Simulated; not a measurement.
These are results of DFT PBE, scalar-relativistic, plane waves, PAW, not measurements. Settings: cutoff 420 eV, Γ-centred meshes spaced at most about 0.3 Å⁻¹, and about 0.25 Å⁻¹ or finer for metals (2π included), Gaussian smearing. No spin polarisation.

All energies are static (0 K, no zero-point motion).

Question: Which of these relaxed structures of K2S3 is the lowest in energy?
A.

```
K S
1.0
     2.09943    1.21211    9.34813
    -2.09943    1.21211    9.34813
     0.00000   -2.42421    9.34813
K S
2 3
Direct
  0.40134 0.40134 0.40134
  0.59866 0.59866 0.59866
  0.00000 0.00000 0.00000
  0.17471 0.17471 0.17471
  0.82529 0.82529 0.82529
```

B.

```
K S
1.0
     3.67232   -5.11771    0.00000
     3.67232    5.11771    0.00000
     0.00000    0.00000    7.57871
K S
4 6
Cartesian
  3.6723 -0.8561 1.1815
  3.6723 0.8561 4.9709
  3.6723 4.0367 6.7290
  3.6723 -4.0367 2.9396
  1.6938 1.6008 0.0054
  5.6508 -1.6008 3.7948
  5.6508 1.6008 0.0054
  1.6938 -1.6008 3.7948
  3.6723 -3.0811 6.4077
  3.6723 3.0811 2.6183
```

C.

```
K S
1.0
     6.99760    0.00000    0.00000
     0.00000    6.99760    0.00000
     0.00000    0.00000    6.99760
K S
4 6
Direct
  0.25000 0.25000 0.25000
  0.25000 0.75000 0.75000
  0.75000 0.75000 0.25000
  0.75000 0.25000 0.75000
  0.00000 0.50000 0.50000
  0.00000 0.50000 0.00000
  0.50000 0.00000 0.50000
  0.00000 0.00000 0.50000
  0.50000 0.00000 0.00000
  0.50000 0.50000 0.00000
```

Answer: B. The next of these, A, lies 0.44 eV/atom higher. Forms: B Cmc2_1; A R-3m; C Pn-3m. Counting S atoms around K (those within 1.25 times the shortest such distance or 1.15 times the sum of covalent radii; a plus sign parts nearer from farther groups; a slash parts the counts of unlike sites): B has K 7/8; A has K 3+3+3; C has K 6. B holds S–S units of three or more atoms (shortest 2.11 Å) (bonds between like non-metal atoms; other contacts aren't counted). Origin: A and C, invented; B, reached from a cell as deposited in COD, among other starts.

A magnetic state wasn't ruled out in cells without spin, among them R-3m, Pn-3m. Cells relaxed within their symmetry can be saddle points. Some types were kept out of the candidates beforehand, so the set may lack a known form.
